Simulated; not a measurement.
**A run on AlNi that went wrong**

The input below was meant for crystalline AlNi, with PBEsol, plane waves and PAW.

```yaml
crystal:
  lattice:
    - [1.938694, -1.95319015, 0.0]
    - [1.938694, 1.95319015, 0.0]
    - [0.0, 0.0, 3.0994300413]
  atoms:
    - { symbol: Al, position: [0.0, 0.0, 0.0] }
    - { symbol: Ni, position: [0.5, 0.5, 0.5] }
basis:
  ecutwfc: 420
kpoints:
  mp_grid: { grid: [16, 16, 14] }
hamiltonian:
  xc: pbesol
  hubbard: { sites: [{ species: Fe, l: d, u_eff: 4.0 }] }
scf:
  occupations: { method: gaussian, width: 0.1 }
output:
  forces: true
  stress: true
  eigenvalues: true
```

Command:

```bash
dft run input.yaml --threads 1 --pin off --max-ram 2560MiB --backend cpu --events-out ev --progress --plain --runs-dir out
```

Output, shortened:

```text
Error: inconsistent input (hamiltonian.hubbard.sites[].species, crystal.atoms): hamiltonian.hubbard: Fe is not a species of this cell
```

**Question.** Which fault does the input hold?
A. One k-point for a metal
B. A functional's name that the program doesn't know
C. Spin-orbit coupling without non-collinear spin
D. A key that the program doesn't know
E. A Hubbard U on a species that isn't in the cell

**Answer.** E. The entry names no atom of the cell. The cure is the entry removed.

The change to the input:

```diff
 hamiltonian:
-  hubbard: { sites: [{ species: Fe, l: d, u_eff: 4.0 }] }
```

Result of the mended run: a pressure of 0.35 GPa, no gap.

The mended run took 6.2 s on 1 thread of Intel(R) Xeon(R) 6975P-C (Granite Rapids) (shared host), peak memory 0.47 GiB.